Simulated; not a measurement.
KMnF3:

```xyz
5
Lattice="4.1893 0.0000 0.0000 0.0000 4.1893 0.0000 0.0000 0.0000 4.1893" Properties=species:S:1:pos:R:3 pbc="T T T"
Mn    0.0000    0.0000    0.0000
K     2.0947    2.0947    2.0947
F     0.0000    0.0000    2.0947
F     0.0000    2.0947    0.0000
F     2.0947    0.0000    0.0000
```

Program: an electronic-structure code. Alike in all runs: task band structure; potentials or basis built-in PAW; spin collinear, ferromagnetic start; cell as given; smearing fermi-dirac 0.05 eV.

Q: Order these runs on this cell by their band gap on the k mesh, lowest first.
A. level r2SCAN; k mesh 6 × 6 × 6; cutoff (eV) 500; points for each segment of the path 14
B. level PBEsol; k mesh 6 × 6 × 6; cutoff (eV) 420; points for each segment of the path 14
C. level HSE06; k mesh 4 × 4 × 4; cutoff (eV) 420; points for each segment of the path 4
D. level LDA; k mesh 6 × 6 × 6; cutoff (eV) 420; points for each segment of the path 14
E. level PBE0; k mesh 4 × 4 × 4; cutoff (eV) 420; points for each segment of the path 4

A: D (0.89 eV), B (1.07 eV), A (2.02 eV), C (3.74 eV), E (4.50 eV).

Caveats: a cell with one magnetic atom can't hold antiferromagnetic order, which such compounds often take; the magnetic or orbital state may not be the lowest (some runs).

A k mesh can miss the band edges.

Not every run made on this cell is shown here.

Run times: 5 timed runs behind this (inputs of 5 atoms) needed 3.2 to 68 s of wall time each (median 5.4 s), on 2 threads of various AMD EPYC and Intel Xeon processors, plus one NVIDIA H100 GPU for 2 of the runs. The hosts were shared, so the times are rough. The program was a development build.
